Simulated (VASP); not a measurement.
Crystal: CaSi2.

```
Ca Si
1.0
     3.85000    0.00000    0.00000
    -1.92500    3.33420    0.00000
     0.00000    0.00000    5.20000
Ca Si
1 2
Cartesian
  0.0000 0.0000 0.0000
  1.9250 1.1114 3.1200
  0.0000 2.2228 2.0800
```

Measurements of this composition are mostly on another form, of space group No. 166.

```yaml
Program: VASP 6.6.1
Task: single point
Functional: PBE
Potentials_or_basis: VASP PAW PBE potentials, release 64 (Ca_sv, Si)
Cutoff: 520 eV
k_mesh: 8 × 8 × 5
Occupations: fermi-dirac, width 0.05 eV
Spin: no spin polarisation
```

On this cell: pressure -1.2 GPa; largest force 0.873 eV/Å; band gap on the k mesh none (metal or under the smearing width).

The same run follows on a disturbed copy (atoms moved at random, drawn with an rms of 0.05 Å):

```
Ca Si
1.0
     3.85000    0.00000    0.00000
    -1.92500    3.33420    0.00000
     0.00000    0.00000    5.20000
Ca Si
1 2
Direct
  0.99296 0.99905 0.99563
  0.67185 0.35331 0.60128
  0.33865 0.66323 0.39465
```

Q: What does the disturbed cell give?

A: The energy (extrapolated to zero smearing) moves by +21.9 meV/atom; pressure -1.1 GPa; largest force 1.265 eV/Å; band gap on the k mesh none (metal or under the smearing width).

Forces in eV/Å, atoms in the order of the input:
```
Ca   0.069  0.091  0.041
Si   0.340 -0.586 -1.068
Si  -0.409  0.495  1.027
```

Stress tensor (GPa, compression positive):
```
 0.52 -0.16  0.55
-0.16  0.21 -0.63
 0.55 -0.63 -4.01
```

Run times: of two timed runs behind this (PBE single point; inputs of 3 atoms), the shorter took 74 s of wall time and the longer 3.8 min, on one MPI rank of AMD EPYC 7R43 (Zen 3). Launch command: `mpirun -np 1 vasp_std > vasp.out`. The hosts were shared with other jobs.
